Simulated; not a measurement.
Relaxed (001) slab cut from CdCl2 (space group R-3m (No. 166)); the slab's formula is CdCl2, its outer planes Cl (top) and Cl (bottom):

```
CELL_PARAMETERS angstrom
3.82008 0.00000 0.00000
-1.91004 3.30829 0.00000
0.00000 0.00000 24.08091
ATOMIC_POSITIONS crystal
Cl 0.00000 0.00000 0.31145
Cd 0.66667 0.33333 0.37068
Cl 0.33333 0.66667 0.42992
Cl 0.66667 0.33333 0.57008
Cd 0.33333 0.66667 0.62932
Cl 0.00000 0.00000 0.68855
```

Method: DFT PBEsol, scalar-relativistic, plane waves, PAW. Settings: cutoff 420 eV, Γ-centred mesh 9×9×1 on the computed 6-atom cell, Gaussian smearing of 0.05 eV; no spin polarisation. The cell repeats along c with a dipole correction in the vacuum.

The potential is the smooth part; its values at the atoms depend on the PAW datasets.

(1) How does the plane-averaged electrostatic potential energy of an electron run along c, counted from the top of the valence band?

## Answers

(1)
```json
{"z (Å)": "2.68", "V (eV)": "7.91"}
{"z (Å)": "2.97", "V (eV)": "7.91"}
{"z (Å)": "3.27", "V (eV)": "7.91"}
{"z (Å)": "3.57", "V (eV)": "7.91"}
{"z (Å)": "3.86", "V (eV)": "7.91"}
{"z (Å)": "4.16", "V (eV)": "7.91"}
{"z (Å)": "4.46", "V (eV)": "7.91"}
{"z (Å)": "4.76", "V (eV)": "7.91"}
{"z (Å)": "5.05", "V (eV)": "7.91"}
{"z (Å)": "5.35", "V (eV)": "7.89"}
{"z (Å)": "5.65", "V (eV)": "7.85"}
{"z (Å)": "5.95", "V (eV)": "7.73"}
{"z (Å)": "6.24", "V (eV)": "7.40"}
{"z (Å)": "6.54", "V (eV)": "6.48"}
{"z (Å)": "6.84", "V (eV)": "3.80"}
{"z (Å)": "7.14", "V (eV)": "-0.16"}
{"z (Å)": "7.43", "V (eV)": "-2.63"}
{"z (Å)": "7.73", "V (eV)": "-2.82"}
{"z (Å)": "8.03", "V (eV)": "-1.78"}
{"z (Å)": "8.32", "V (eV)": "-1.38"}
{"z (Å)": "8.62", "V (eV)": "-2.37"}
{"z (Å)": "8.92", "V (eV)": "-3.05"}
{"z (Å)": "9.22", "V (eV)": "-2.43"}
{"z (Å)": "9.51", "V (eV)": "-1.40"}
{"z (Å)": "9.81", "V (eV)": "-1.73"}
{"z (Å)": "10.11", "V (eV)": "-2.77"}
{"z (Å)": "10.41", "V (eV)": "-2.69"}
{"z (Å)": "10.70", "V (eV)": "-0.33"}
{"z (Å)": "11.00", "V (eV)": "3.62"}
{"z (Å)": "11.30", "V (eV)": "6.42"}
{"z (Å)": "11.59", "V (eV)": "7.37"}
{"z (Å)": "11.89", "V (eV)": "7.68"}
{"z (Å)": "12.19", "V (eV)": "7.68"}
{"z (Å)": "12.49", "V (eV)": "7.37"}
{"z (Å)": "12.78", "V (eV)": "6.42"}
{"z (Å)": "13.08", "V (eV)": "3.62"}
{"z (Å)": "13.38", "V (eV)": "-0.33"}
{"z (Å)": "13.68", "V (eV)": "-2.69"}
{"z (Å)": "13.97", "V (eV)": "-2.77"}
{"z (Å)": "14.27", "V (eV)": "-1.73"}
{"z (Å)": "14.57", "V (eV)": "-1.40"}
{"z (Å)": "14.86", "V (eV)": "-2.43"}
{"z (Å)": "15.16", "V (eV)": "-3.05"}
{"z (Å)": "15.46", "V (eV)": "-2.37"}
{"z (Å)": "15.76", "V (eV)": "-1.38"}
{"z (Å)": "16.05", "V (eV)": "-1.78"}
{"z (Å)": "16.35", "V (eV)": "-2.82"}
{"z (Å)": "16.65", "V (eV)": "-2.63"}
{"z (Å)": "16.95", "V (eV)": "-0.16"}
{"z (Å)": "17.24", "V (eV)": "3.80"}
{"z (Å)": "17.54", "V (eV)": "6.48"}
{"z (Å)": "17.84", "V (eV)": "7.40"}
{"z (Å)": "18.14", "V (eV)": "7.73"}
{"z (Å)": "18.43", "V (eV)": "7.85"}
{"z (Å)": "18.73", "V (eV)": "7.89"}
{"z (Å)": "19.03", "V (eV)": "7.91"}
{"z (Å)": "19.32", "V (eV)": "7.91"}
{"z (Å)": "19.62", "V (eV)": "7.91"}
{"z (Å)": "19.92", "V (eV)": "7.91"}
{"z (Å)": "20.22", "V (eV)": "7.91"}
{"z (Å)": "20.51", "V (eV)": "7.91"}
{"z (Å)": "20.81", "V (eV)": "7.91"}
{"z (Å)": "21.11", "V (eV)": "7.91"}
{"z (Å)": "21.41", "V (eV)": "7.91"}
```

The vacuum level lies 7.91 eV above the top of the valence band.

Wall times: PBEsol cell relaxation (3 atoms), 5.7 s on 4 threads of Intel Xeon Platinum 8375C (Ice Lake); PBEsol relaxation (6 atoms), 22 s on one thread (processor not recorded). The times give a sense of scale, and aren't a controlled comparison. Some hosts were shared with other jobs. The program was a development build.
